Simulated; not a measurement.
LDA, PBE, PBEsol and r²SCAN on YTe

```
Y Te
1.0
     0.00000    3.04750    3.04750
     3.04750    0.00000    3.04750
     3.04750    3.04750    0.00000
Y Te
1 1
Direct
  0.00000 0.00000 0.00000
  0.50000 0.50000 0.50000
```

Atom numbers follow the list: Y1, Te2.

The conventional cell has a = 6.095 Å, b = 6.095 Å, c = 6.095 Å, α = 90.00°, β = 90.00°, γ = 90.00°. Y (atom 1) has 6 Te at 3.05 Å as nearest neighbours. Te (atom 2) is surrounded by 6 Y at 3.05 Å.

The cell is COD entry 9008769, as deposited and not checked against the literature; nothing was relaxed.

Spin polarisation is left out, and whether a magnetic state lies lower isn't shown here.

No spin–orbit coupling, which matters for the heavy atoms here.

One fixed cell is solved with several functionals by frozen-core PAW, scalar-relativistically. A positive pressure means that the functional wants a larger cell.

The PAW files were made with PBE; their cores are remade for each functional.

Sampling and basis: a Γ-centred 12×12×12 k mesh, Fermi–Dirac smearing of 0.05 eV, cutoff 420 eV, no spin polarisation.

Cutoffs: PBE 420 eV, LDA 420 eV, PBEsol 420 eV, r²SCAN 500 eV.

```tsv
setting	P (GPa)	lowest level at Γ above −25 eV, from the valence-band top or, without a gap, the Fermi level (eV)
PBE	2.41	-23.80
LDA	-2.27	-23.69
PBEsol	-0.51	-23.70
r²SCAN	2.43	-24.91
```

Timing: 4 timed runs behind this (inputs of 2 atoms) took 3.8 to 20 s of wall time each, on one thread (processor not recorded). Launch command: `dft run input.yaml --threads 1 --pin off --max-ram 2048MiB --backend cpu --events-out ev --progress --plain --runs-dir out`. The program was a development build.
